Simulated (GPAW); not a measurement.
# GaP (P6_3mc) in GPAW: notebook

Aim: see how the results for GaP move with the level of theory and the settings. Levels: PBEsol+D3(BJ), LDA. Tasks: relaxation of cell and atoms, single point.

All numbers are computed with GPAW 26.7.0; they aren't measurements. Logs are shortened: lines on timing, memory, paths and dates and some standing lists are left out, and cuts for length are marked. The log counts tension as positive stress, the text compression.

## (1) The crystal as given

It takes space group P6_3mc (No. 186, hexagonal). Conventional cell: a = 3.842 Å, b = 3.842 Å, c = 6.333 Å, α = 90.00°, β = 90.00°, γ = 120.00°. Around Ga (site symmetry 3m) lie 4 P at 2.36 to 2.37 Å. P (site symmetry 3m) has 4 Ga at 2.36 to 2.37 Å as nearest neighbours.

Measurements of this composition are mostly on another form, of space group No. 216.

## (2) Relaxation of cell and atoms, PBEsol+D3(BJ)

Contents of run.py:

```python
from ase.calculators.mixing import SumCalculator
from ase.filters import FrechetCellFilter
from ase.io import write
from ase.optimize import FIRE
from ase.spacegroup import crystal
from dftd3.ase import DFTD3
from gpaw import GPAW, PW, setup_paths

setup_paths.insert(0, '.')

# Ga 2b
# P 2b
atoms = crystal(['Ga', 'P'],
                basis=[[0.3333333333, 0.6666666667, 0.00005449],
                       [0.3333333333, 0.6666666667, 0.37394551]],
                spacegroup=186, setting=1,  # P6_3mc
                cellpar=[3.84171888, 3.84171888, 6.33293273, 90.0, 90.0, 120.0],
                primitive_cell=True)

calc = GPAW(mode=PW(600),
            xc='PBEsol',
            kpts={'size': (6, 6, 3), 'gamma': True},
            occupations={'name': 'fermi-dirac', 'width': 0.05},
            nbands=18,
            convergence={'density': 1e-05, 'energy': 1e-05},
            maxiter=150,
            txt='gpaw.txt')
atoms.calc = SumCalculator([calc, DFTD3(method='pbesol', damping='d3bj')])
opt = FIRE(FrechetCellFilter(atoms), trajectory='relax.traj', logfile='-')
done = opt.run(fmax=0.05, steps=60)
calc.write('gs.gpw')
write('result.traj', atoms)
print('Converged:', done)
print('Cell:', atoms.cell.cellpar().round(4))
print('Volume:', round(atoms.get_volume(), 4))
print(atoms.get_scaled_positions().round(5))
```

Potentials or basis: PAW data sets generated in the run's folder for this functional, pw.

Command:

```console
gpaw-setup -f PBEsol Ga P
OMP_NUM_THREADS=1 python run.py
```

gpaw.txt:

```text
__  _  _
 | _ |_)|_||  |
 |__||  | ||/\| - 26.7.0

Input parameters:
  mode=PW(ecut=600.0),
  convergence={'density': 1e-05, 'energy': 1e-05},
  kpts=MonkhorstPack(size=(6, 6, 3), gamma=True),
  maxiter=150,
  nbands=18,
  occupations=Occupations(name='fermi-dirac', width=0.05),
  xc=XC(name='PBEsol')

Diagonalizing LCAO Hamiltonian
Converting LCAO to pw mode

            P

            Ga
        P

        Ga

Atoms  # Å, Bohr magnetons
|   | symbol |         x |        y |        z |    initial magnetic moments |
|---|--------|-----------|----------|----------|-----------------------------|
| 0 |     Ga | -0.000000 | 2.218017 | 0.000345 | ( 0.0000,  0.0000,  0.0000) |
| 1 |     Ga |  1.920859 | 1.109009 | 3.166811 | ( 0.0000,  0.0000,  0.0000) |
| 2 |      P | -0.000000 | 2.218017 | 2.368172 | ( 0.0000,  0.0000,  0.0000) |
| 3 |      P |  1.920859 | 1.109009 | 5.534638 | ( 0.0000,  0.0000,  0.0000) |

Unit cell  # Å
| periodic |         x |        y |        z |  lengths |     angles |
|----------|-----------|----------|----------|----------|------------|
|      yes |  3.841719 | 0.000000 | 0.000000 | 3.841719 |  90.000000 |
|      yes | -1.920859 | 3.327026 | 0.000000 | 3.841719 |  90.000000 |
|      yes |  0.000000 | 0.000000 | 6.332933 | 6.332933 | 120.000000 |

Number of symmetries: 6
Symmetry operations  # r_c * U_cc + t_c -> r_c
|   | kind |            matrix            |
|---|------|------------------------------|
| 0 |  σ   |  1, 1, 0,  0,-1, 0,  0, 0, 1 |
| 1 |  E   |  1, 0, 0,  0, 1, 0,  0, 0, 1 |
| 2 |  C3  |  0, 1, 0, -1,-1, 0,  0, 0, 1 |
| 3 |  σ   |  0,-1, 0, -1, 0, 0,  0, 0, 1 |
| 4 |  σ   | -1, 0, 0,  1, 1, 0,  0, 0, 1 |
| 5 |  C3  | -1,-1, 0,  1, 0, 0,  0, 0, 1 |

BZ-sampling:
  Number of BZ points: 108
  Number of IBZ points: 17
[... 181 lines left out ...]
Gap: 1.318 eV
Transition (v -> c):
  (s=0, k=0, n=7, [0.00, 0.00, 0.00]) -> (s=0, k=0, n=8, [0.00, 0.00, 0.00])
No difference between direct/indirect transitions

Stress tensor  # eV/Ang^3
|         x |         y |         z |
|-----------|-----------|-----------|
| -0.009945 |  0.000000 | -0.000000 |
|  0.000000 | -0.009945 | -0.000000 |
| -0.000000 | -0.000000 | -0.009091 |

Forces  # eV/Ang
|        x |       y |        z |
|----------|---------|----------|
|  0.00000 | 0.00000 |  0.00968 |  # Ga   0
| -0.00000 | 0.00000 |  0.00970 |  # Ga   1
|  0.00000 | 0.00000 | -0.00971 |  # P    2
| -0.00000 | 0.00000 | -0.00969 |  # P    3

Interpolating wave functions to new cell

            P

            Ga
        P

        Ga

Atoms  # Å, Bohr magnetons
|   | symbol |         x |        y |        z |    initial magnetic moments |
|---|--------|-----------|----------|----------|-----------------------------|
| 0 |     Ga | -0.000000 | 2.217580 | 0.000421 | ( 0.0000,  0.0000,  0.0000) |
| 1 |     Ga |  1.920481 | 1.108790 | 3.166115 | ( 0.0000,  0.0000,  0.0000) |
| 2 |      P | -0.000000 | 2.217580 | 2.367519 | ( 0.0000,  0.0000,  0.0000) |
| 3 |      P |  1.920481 | 1.108790 | 5.533213 | ( 0.0000,  0.0000,  0.0000) |

Unit cell  # Å
| periodic |         x |         y |         z |  lengths |     angles |
|----------|-----------|-----------|-----------|----------|------------|
|      yes |  3.840961 | -0.000000 |  0.000000 | 3.840961 |  90.000000 |
|      yes | -1.920481 |  3.326370 | -0.000000 | 3.840961 |  90.000000 |
|      yes |  0.000000 |  0.000000 |  6.331389 | 6.331389 | 120.000000 |

Number of symmetries: 6
Symmetry operations  # r_c * U_cc + t_c -> r_c
|   | kind |            matrix            |
|---|------|------------------------------|
| 0 |  σ   |  1, 1, 0,  0,-1, 0,  0, 0, 1 |
| 1 |  E   |  1, 0, 0,  0, 1, 0,  0, 0, 1 |
| 2 |  C3  |  0, 1, 0, -1,-1, 0,  0, 0, 1 |
| 3 |  σ   |  0,-1, 0, -1, 0, 0,  0, 0, 1 |
| 4 |  σ   | -1, 0, 0,  1, 1, 0,  0, 0, 1 |
| 5 |  C3  | -1,-1, 0,  1, 0, 0,  0, 0, 1 |

BZ-sampling:
  Number of BZ points: 108
  Number of IBZ points: 17
[... 118 lines left out ...]
xc functional:
  name: PBEsol with 2 nearest neighbor stencil

convergence criteria:
[... 6 lines left out ...]
|iter     | |      energy | eigst |  dens |
|---------|-|-------------|-------|-------|
|iter:   1| |  -19.595707 | -5.10 |       |
|iter:   2| |  -19.595705 | -7.41c| -3.27 |
|iter:   3| |  -19.595693c| -6.42 | -3.30 |
|iter:   4| |  -19.595693c| -7.77c| -4.05 |
|iter:   5| |  -19.595693c| -8.03c| -4.50 |
|iter:   6| |  -19.595693c| -8.54c| -5.01c|

Converged in 6 steps
Energy contributions relative to reference atoms: (reference = -124262.654273)

Energy contributions:
  Kinetic:          47.423133
  Coulomb:         -41.754701
  Zero:              0.020801
  External:          0.000000
  Xc:              -25.284925
  Entropy:          -0.000000
  Spinorbit:         0.000000
  ----------------------------
  Free energy:     -19.595693
  Extrapolated:    -19.595693
[... 26 lines left out ...]
Gap: 1.319 eV
Transition (v -> c):
  (s=0, k=0, n=7, [0.00, 0.00, 0.00]) -> (s=0, k=0, n=8, [0.00, 0.00, 0.00])
No difference between direct/indirect transitions

Stress tensor  # eV/Ang^3
|         x |         y |         z |
|-----------|-----------|-----------|
| -0.010279 | -0.000000 | -0.000000 |
| -0.000000 | -0.010279 | -0.000000 |
| -0.000000 | -0.000000 | -0.009547 |

Forces  # eV/Ang
|        x |        y |        z |
|----------|----------|----------|
| -0.00000 |  0.00000 |  0.00780 |  # Ga   0
|  0.00000 |  0.00000 |  0.00778 |  # Ga   1
|  0.00000 | -0.00000 | -0.00776 |  # P    2
|  0.00000 |  0.00000 | -0.00772 |  # P    3

Interpolating wave functions to new cell

            P

            Ga
        P

        Ga

Atoms  # Å, Bohr magnetons
|   | symbol |         x |        y |        z |    initial magnetic moments |
|---|--------|-----------|----------|----------|-----------------------------|
| 0 |     Ga | -0.000000 | 2.216741 | 0.000551 | ( 0.0000,  0.0000,  0.0000) |
| 1 |     Ga |  1.919754 | 1.108371 | 3.164774 | ( 0.0000,  0.0000,  0.0000) |
| 2 |      P | -0.000000 | 2.216741 | 2.366287 | ( 0.0000,  0.0000,  0.0000) |
| 3 |      P |  1.919754 | 1.108371 | 5.530509 | ( 0.0000,  0.0000,  0.0000) |

Unit cell  # Å
| periodic |         x |         y |        z |  lengths |     angles |
|----------|-----------|-----------|----------|----------|------------|
|      yes |  3.839508 | -0.000000 | 0.000000 | 3.839508 |  90.000000 |
|      yes | -1.919754 |  3.325112 | 0.000000 | 3.839508 |  90.000000 |
|      yes |  0.000000 |  0.000000 | 6.328444 | 6.328444 | 120.000000 |

Number of symmetries: 6
Symmetry operations  # r_c * U_cc + t_c -> r_c
|   | kind |            matrix            |
|---|------|------------------------------|
| 0 |  σ   |  1, 1, 0,  0,-1, 0,  0, 0, 1 |
| 1 |  E   |  1, 0, 0,  0, 1, 0,  0, 0, 1 |
| 2 |  C3  |  0, 1, 0, -1,-1, 0,  0, 0, 1 |
| 3 |  σ   |  0,-1, 0, -1, 0, 0,  0, 0, 1 |
| 4 |  σ   | -1, 0, 0,  1, 1, 0,  0, 0, 1 |
| 5 |  C3  | -1,-1, 0,  1, 0, 0,  0, 0, 1 |

BZ-sampling:
  Number of BZ points: 108
  Number of IBZ points: 17
[... 178 lines left out ...]
Gap: 1.322 eV
Transition (v -> c):
  (s=0, k=0, n=7, [0.00, 0.00, 0.00]) -> (s=0, k=0, n=8, [0.00, 0.00, 0.00])
No difference between direct/indirect transitions

Stress tensor  # eV/Ang^3
|         x |         y |         z |
|-----------|-----------|-----------|
| -0.010926 | -0.000000 |  0.000000 |
| -0.000000 | -0.010926 |  0.000000 |
|  0.000000 |  0.000000 | -0.010414 |

Forces  # eV/Ang
|        x |        y |        z |
|----------|----------|----------|
|  0.00000 | -0.00000 |  0.00450 |  # Ga   0
| -0.00000 |  0.00000 |  0.00450 |  # Ga   1
|  0.00000 | -0.00000 | -0.00446 |  # P    2
| -0.00000 |  0.00000 | -0.00448 |  # P    3

Interpolating wave functions to new cell

            P

            Ga
        P

        Ga

Atoms  # Å, Bohr magnetons
|   | symbol |         x |        y |        z |    initial magnetic moments |
|---|--------|-----------|----------|----------|-----------------------------|
| 0 |     Ga | -0.000000 | 2.215569 | 0.000699 | ( 0.0000,  0.0000,  0.0000) |
| 1 |     Ga |  1.918739 | 1.107785 | 3.162884 | ( 0.0000,  0.0000,  0.0000) |
| 2 |      P | -0.000000 | 2.215569 | 2.364617 | ( 0.0000,  0.0000,  0.0000) |
| 3 |      P |  1.918739 | 1.107785 | 5.526803 | ( 0.0000,  0.0000,  0.0000) |

Unit cell  # Å
| periodic |         x |         y |        z |  lengths |     angles |
|----------|-----------|-----------|----------|----------|------------|
|      yes |  3.837479 | -0.000000 | 0.000000 | 3.837479 |  90.000000 |
|      yes | -1.918739 |  3.323354 | 0.000000 | 3.837479 |  90.000000 |
|      yes |  0.000000 |  0.000000 | 6.324371 | 6.324371 | 120.000000 |

Number of symmetries: 6
Symmetry operations  # r_c * U_cc + t_c -> r_c
|   | kind |            matrix            |
|---|------|------------------------------|
| 0 |  σ   |  1, 1, 0,  0,-1, 0,  0, 0, 1 |
| 1 |  E   |  1, 0, 0,  0, 1, 0,  0, 0, 1 |
| 2 |  C3  |  0, 1, 0, -1,-1, 0,  0, 0, 1 |
| 3 |  σ   |  0,-1, 0, -1, 0, 0,  0, 0, 1 |
| 4 |  σ   | -1, 0, 0,  1, 1, 0,  0, 0, 1 |
| 5 |  C3  | -1,-1, 0,  1, 0, 0,  0, 0, 1 |

BZ-sampling:
  Number of BZ points: 108
  Number of IBZ points: 17
[... 178 lines left out ...]
Gap: 1.326 eV
Transition (v -> c):
  (s=0, k=0, n=7, [0.00, 0.00, 0.00]) -> (s=0, k=0, n=8, [0.00, 0.00, 0.00])
No difference between direct/indirect transitions

Stress tensor  # eV/Ang^3
|         x |         y |         z |
|-----------|-----------|-----------|
| -0.011845 | -0.000000 | -0.000000 |
| -0.000000 | -0.011845 | -0.000000 |
| -0.000000 | -0.000000 | -0.011609 |

Forces  # eV/Ang
|        x |       y |        z |
|----------|---------|----------|
|  0.00000 | 0.00000 |  0.00067 |  # Ga   0
| -0.00000 | 0.00000 |  0.00067 |  # Ga   1
|  0.00000 | 0.00000 | -0.00064 |  # P    2
| -0.00000 | 0.00000 | -0.00066 |  # P    3

# Writing to gs.gpw (mode='')
```

Run time: 38 s. Hardware: 1 thread of Arm Neoverse V2, shared host; peak memory 0.22 GiB.

Results:

- Free energy: -20.7218 eV
- Relaxed volume: 20.16 Å³/atom
- Relaxed cell: a = 3.837 Å, b = 3.837 Å, c = 6.324 Å, α = 90.00°, β = 90.00°, γ = 120.00°
- Space group after relaxing (to 0.05 Å): P6_3mc (No. 186)
- Energy gained by relaxing: 0.2 meV/atom
- Ionic steps: 4
- Pressure after relaxing: -0.4 GPa
- Band gap on the k mesh: 1.33 eV, direct
- Dispersion energy per atom: -0.282 eV

Step by step:
```csv
step,energy change (eV),largest force (eV/Å),pressure (GPa),volume (Å³)
1,0.0000,0.0076,-0.67,80.94
2,-0.0002,0.0057,-0.62,80.89
3,-0.0005,0.0024,-0.51,80.79
4,-0.0009,0.0015,-0.35,80.66
```

Final structure:
```
Ga P
1.0
     3.83748    0.00000    0.00000
    -1.91874    3.32335    0.00000
     0.00000    0.00000    6.32437
Ga P
2 2
Direct
  0.33333 0.66667 0.00011
  0.66667 0.33333 0.50011
  0.33333 0.66667 0.37389
  0.66667 0.33333 0.87389
```

Caveat: the data sets keep Ga 3d, Li 1s and Be 1s frozen, and some such compounds lay over 1.5 % in volume off other programs; the real-space grid changes only in steps as the cell moves; an odd mesh through Γ misses points on the zone boundary, where band edges often lie. Expect the measured gap to be larger: semilocal functionals such as PBEsol lack the derivative discontinuity.

## (3) Single point, LDA

Contents of run.py:

```python
from ase.dft.bandgap import bandgap
from ase.io import read, write
from ase.units import GPa
from gpaw import GPAW, PW

atoms = read('GaP.cif')

calc = GPAW(mode=PW(450),
            xc='LDA',
            kpts={'size': (7, 7, 4), 'gamma': True},
            occupations={'name': 'fermi-dirac', 'width': 0.05},
            nbands=18,
            convergence={'density': 1e-05, 'energy': 1e-05},
            maxiter=80,
            txt='gpaw.txt')
atoms.calc = calc
energy = atoms.get_potential_energy()
forces = atoms.get_forces()
stress = atoms.get_stress()
calc.write('gs.gpw')
write('result.traj', atoms)
print(f'Energy: {energy:.6f} eV')
print('Forces (eV/A):')
print(forces.round(4))
print('Stress (GPa):', (stress / GPa).round(3))
print('Fermi level:', round(calc.get_fermi_level(), 4), 'eV')
print(f'Gap: {bandgap(calc)[0]:.4f} eV, direct: {bandgap(calc, direct=True)[0]:.4f} eV')
```

Contents of GaP.cif:

```cif
data_GaP
_cell_length_a 3.84171888
_cell_length_b 3.84171888
_cell_length_c 6.33293273
_cell_angle_alpha 90.00000000
_cell_angle_beta 90.00000000
_cell_angle_gamma 120.00000000
_space_group_name_H-M_alt 'P6_3mc'
_space_group_name_Hall 'P 6c -2c'
_space_group_IT_number 186
loop_
_space_group_symop_operation_xyz
'x,y,z'
'x-y,x,z+1/2'
'-y,x-y,z'
'-x,-y,z+1/2'
'-x+y,-x,z'
'y,-x+y,z+1/2'
'y,x,z+1/2'
'x,x-y,z'
'x-y,-y,z+1/2'
'-y,-x,z'
'-x,-x+y,z+1/2'
'-x+y,y,z'
loop_
_atom_site_label
_atom_site_type_symbol
_atom_site_symmetry_multiplicity
_atom_site_Wyckoff_symbol
_atom_site_fract_x
_atom_site_fract_y
_atom_site_fract_z
_atom_site_occupancy
Ga1 Ga 2 b 0.3333333333 0.6666666667 0.0000544900 1
P1 P 2 b 0.3333333333 0.6666666667 0.3739455100 1
```

Potentials or basis: the program's PAW data sets (release 1.2.1) made for this functional, pw.

Command:

```console
OMP_NUM_THREADS=1 python run.py
```

Wall time 5.3 s (1 thread of AMD EPYC 9B45 (Zen 5), shared host); peak memory 0.16 GiB.

It converged, with:

```yaml
Free_energy: -20.6858 eV
Pressure: -0.8 GPa
Band_gap_on_the_k_mesh: 1.25 eV, direct
```

Stress tensor (GPa, compression positive):
```
-0.74  0.00  0.00
 0.00 -0.74  0.00
 0.00  0.00 -0.84
```

Levels at points of the mesh, in eV from the valence-band top:
```tsv
k point	band 4	band 5	band 6	band 7	band 8	band 9	band 10	band 11	band 12	band 13
(0.00, 0.00, 0.00)	-1.25	-1.25	-0.19	0.00	0.00	1.25	1.70	3.58	3.58	3.96
(0.00, 0.00, 0.50)	-4.09	-0.71	-0.71	-0.71	-0.71	2.03	2.03	4.36	4.36	4.36
```

Caveat: the cutoff is short for stress and forces, so pressures can be off by a GPa or more; the data sets keep Ga 3d, Li 1s and Be 1s frozen, and some such compounds lay over 1.5 % in volume off other programs; an odd mesh through Γ misses points on the zone boundary, where band edges often lie.
